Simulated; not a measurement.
The system is SrFe2As2.

```
Sr As Fe
1.0
     0.00000    2.78915    6.14825
     2.75875    0.00000    6.14825
     2.75875    2.78915    0.00000
Sr As Fe
1 2 2
Direct
  0.00000 0.00000 0.00000
  0.63880 0.63880 0.36120
  0.36120 0.36120 0.63880
  0.25000 0.25000 0.25000
  0.75000 0.75000 0.75000
```

Alike in all runs: program unnamed; functional PBEsol; potentials or basis built-in PAW; cutoff 420 eV (not typed: the program's choice for these potentials); k mesh 7 × 7 × 7; occupations fermi-dirac, width 0.05 eV.

The same cell was started in several ways:

```csv
start,free energy over the lowest (meV/atom),net moment (μB),site or absolute moments (μB),gap
"collinear spin, ferromagnetic start of up to 4.5 μB",0.0,0.00,"Sr +0.00; As -0.00; Fe -1.69, +1.69",none (metal or under the smearing width)
no spin polarisation,23.7,-,-,none (metal or under the smearing width)
"collinear spin, antiferromagnetic start of up to 3 μB",0.0,0.00,"Sr +0.00; As -0.00; Fe +1.69, -1.69",none (metal or under the smearing width)
"collinear spin, ferrimagnetic start of up to 3 μB",0.0,0.00,"Sr -0.00; As -0.00; Fe +1.69, -1.69",none (metal or under the smearing width)
"collinear spin, random start of up to 1.99 μB",0.0,0.00,"Sr +0.00; As +0.00; Fe +1.69, -1.69",none (metal or under the smearing width)
"collinear spin, ferromagnetic start of up to 3 μB",0.0,0.00,"Sr +0.00; As -0.00; Fe -1.69, +1.69",none (metal or under the smearing width)
```

Allowing spin polarisation gains 24 meV/atom. A still lower state may exist.

Caveats: the cell is far from rest, so the order of the states can change on relaxing; forces of over 1 eV/Å show positions far from the minimum, so gaps and moduli don't describe the material at rest; the starting moments weren't kept (some runs).

Time and hardware: 6 timed runs behind this (PBEsol single point; inputs of 5 atoms) took 7.5 s to 1.8 min of wall time each (median 29 s), on 2 threads of Intel Xeon 6975P-C (Granite Rapids). Launch command: `dft run input.yaml --threads 2 --pin off --max-ram 5632MiB --backend cpu --events-out ev --progress --plain --runs-dir out`. The hosts were shared, so the times are rough. The program was a development build.
